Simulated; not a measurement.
This script for the orbital character of the bands of BaTe, space group Pm-3m with the program, Python API holds a mistake.

Script `fatbands_bate.py`:
```python
"""Orbital character of the bands of BaTe."""

from pathlib import Path

import dft
import pandas as pd

lattice = dft.Lattice.of(
    (4.262466, 0.0, 0.0),
    (0.0, 4.262466, 0.0),
    (0.0, 0.0, 4.262466),
)
sites = [
    ("Ba", (0.0, 0.0, 0.0)),
    ("Te", (0.5, 0.5, 0.5)),
]
bate = dft.Crystal(lattice=lattice)
for symbol, position in sites:
    bate = bate.atom(symbol, position)

points = {"G": (0.0, 0.0, 0.0), "X": (0.0, 0.5, 0.0), "M": (0.5, 0.5, 0.0), "R": (0.5, 0.5, 0.5)}
job = (
    bate.calculation()
    .occupations("fixed")
    .scf(tolerance=1e-08)
    .kpoints(mesh=(4, 4, 4))
    .basis(-21 * dft.Ha)
    .functional("pbesol")
    .band_structure(list(points.values()), intervals=1)  # levels along the path at the converged density
    .fat_bands()
)
def show(event):
    row = event["data"]
    if event["event"] == "scf_iter" and row.get("harris_foulkes_ev") is not None:
        print(f"  iteration {row['iter']:3d}  Harris-Foulkes {row['harris_foulkes_ev']:.5f} eV  residual {row['dr2_ev']:.2e}")


out = job.session().plan().execute(on_event=show)
r = out.report
file = Path(out.write_results("results")) / "fatbands.tsv"
names = file.read_text().splitlines()[0].lstrip("# ").split("\t")
table = pd.read_csv(file, sep="\t", comment="#", names=names)
near = table[table.e_minus_ef.abs() < 2]
for ik, label in enumerate(points):
    print(label)
    for _, row in near[near.ik == ik].iterrows():
        main = row[names[4:]].astype(float).nlargest(2)
        print(f"   band {int(row.band):3d} {row.e_minus_ef:7.3f} eV  " + ", ".join(f"{k} {v:.2f}" for k, v in main.items()))
```

Output of `python fatbands_bate.py`:
```text
Traceback (most recent call last):
  File "fatbands_bate.py", line 38, in <module>
    out = job.session().plan().execute(on_event=show)
          ~~~~~~~~~~~^^
  ...
dft.RefusalError: invalid value for `basis.ecutwfc`: must be finite and > 0; got -571.4391111657479 eV
```
(Library frames cut from the traceback.)

Find the fault and give the corrected script.

The fault: the cutoff is negative. The correction:

```diff
--- before
+++ after
@@ -26,3 +26,3 @@
     .kpoints(mesh=(4, 4, 4))
-    .basis(-21 * dft.Ha)
+    .basis(21 * dft.Ha)
     .functional("pbesol")
```

With that change:

Running `python fatbands_bate.py` prints:
```text
  iteration   1  Harris-Foulkes -12767.38880 eV  residual 1.49e-03
  iteration   2  Harris-Foulkes -12767.38954 eV  residual 5.89e-04
  iteration   3  Harris-Foulkes -12767.39015 eV  residual 4.52e-05
  iteration   4  Harris-Foulkes -12767.39014 eV  residual 4.90e-06
  iteration   5  Harris-Foulkes -12767.39014 eV  residual 1.06e-06
  iteration   6  Harris-Foulkes -12767.39015 eV  residual 8.29e-08
  iteration   7  Harris-Foulkes -12767.39015 eV  residual 2.04e-09
G
   band  10  -0.351 eV  te1_l1_5P 0.97, ba0_l1_5P 0.01
   band  11  -0.351 eV  te1_l1_5P 0.97, ba0_l1_5P 0.01
   band  12  -0.351 eV  te1_l1_5P 0.97, ba0_l1_5P 0.01
   band  13   0.789 eV  te1_l2_4D 0.00, ba0_l0_5S 0.00
   band  14   0.789 eV  te1_l2_4D 0.00, ba0_l0_5S 0.00
X
   band  11  -0.810 eV  te1_l1_5P 0.90, ba0_l0_5S 0.00
   band  12  -0.810 eV  te1_l1_5P 0.90, ba0_l0_5S 0.00
   band  13   1.587 eV  ba0_l0_5S 0.00, ba0_l0_6S 0.00
M
   band  12  -0.000 eV  te1_l1_5P 0.98, ba0_l0_5S 0.00
   band  13   0.969 eV  ba0_l0_6S 0.67, ba0_l0_5S 0.01
R
```

Caveats:
- Total energies depend on the potentials; only differences at equal settings carry meaning. A total without «per atom» is that of the cell as typed.
- The computed bands are complete only to about 3.0 eV above the Fermi level.
- The Fermi level of a run with fixed occupations marks the highest occupied state on its mesh, not mid-gap.
- The structure comes from a database of computed cells and needn't be a stable or known phase.
- Levels are Kohn-Sham eigenvalues on this mesh, without spin-orbit coupling.
- Energies are less the Fermi level and bands count from 0. Only the largest channels are printed, equivalent atoms hold more, and in degenerate sets the split between sites is arbitrary; shells that the potentials lack have no channel.
- Wall time of the script: 1.7 s on 1 thread of Intel(R) Xeon(R) 6975P-C (Granite Rapids), on a shared host, peak memory 0.46 GiB.

(Lines on the test bed's own set-up are left out of the output.)
